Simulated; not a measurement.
A plane-wave DFT run (scalar-relativistic PAW potentials unless the input names others): input and command.

```yaml
crystal:
  lattice:
    - [3.5566174759, 0.0, 0.0]
    - [-1.778308738, 3.0801210857, 0.0]
    - [0.0, 0.0, 11.388706883]
  atoms:
    - { symbol: "y", position: [0.0, 0.0, 0.0] }
    - { symbol: "Y", position: [0.3333333333, 0.6666666667, 0.25] }
    - { symbol: "Y", position: [0.0, 0.0, 0.5] }
    - { symbol: "Y", position: [0.6666666667, 0.3333333333, 0.75] }
basis:
  ecutwfc: 500
kpoints:
  mp_grid: { grid: [15, 15, 4] }
hamiltonian:
  xc: r2scan
scf:
  occupations: { method: gaussian, width: 0.1 }
  max_iter: 100
output:
  forces: true
  eigenvalues: true
  stress: true
```

```bash
dft run input.yaml --threads 1 --pin off --max-ram 2560MiB --backend cpu --events-out ev --progress --plain --runs-dir out
```

Question: Will this input run?

Answer: The program refuses it, because of an unknown element (crystal.atoms[0].symbol: "Y" → "y"). With the sound run's settings it is accepted.

Abridged log:
```
Error: YAML parse error: error: line 7 column 17: `y` is not an element symbol (H … Og, case-exact)
 --> <input>:7:17
  |
5 |     - [0.0, 0.0, 11.388706883]
6 |   atoms:
7 |     - { symbol: "y", position: [0.0, 0.0, 0.0] }
  |                 ^ `y` is not an element symbol (H … Og, case-exact)
8 |     - { symbol: "Y", position: [0.3333333333, 0.6666666667, 0.25] }
9 |     - { symbol: "Y", position: [0.0, 0.0, 0.5] }
  |
```